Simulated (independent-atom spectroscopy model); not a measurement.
## La₂MgNi₂: photon attenuation

Material: La₂MgNi₂, density 6.174 g/cm³ (from a DFT-relaxed cell). Mixture-rule values, computed from tabulated elemental coefficients (Elam et al. 2002): photoabsorption, coherent and incoherent scattering.

```tsv
hν (keV)	μ/ρ (cm²/g)	half-value layer (mm)	photo (%)	coherent (%)	incoherent (%)
5	230.1	0.00488	98.1	1.8	0.0
20	29.82	0.0376	96.0	3.7	0.3
40	18.39	0.0610	97.1	2.2	0.6
50	10.30	0.109	96.0	2.8	1.1
59.54	6.503	0.173	94.8	3.4	1.8
83	2.707	0.415	91.0	4.7	4.4
126	0.9320	1.20	81.4	6.5	12.1
223	0.2704	4.15	55.6	7.9	36.5
356	0.1353	8.30	30.7	6.5	62.8
511	0.09482	11.8	17.3	4.6	78.1
```
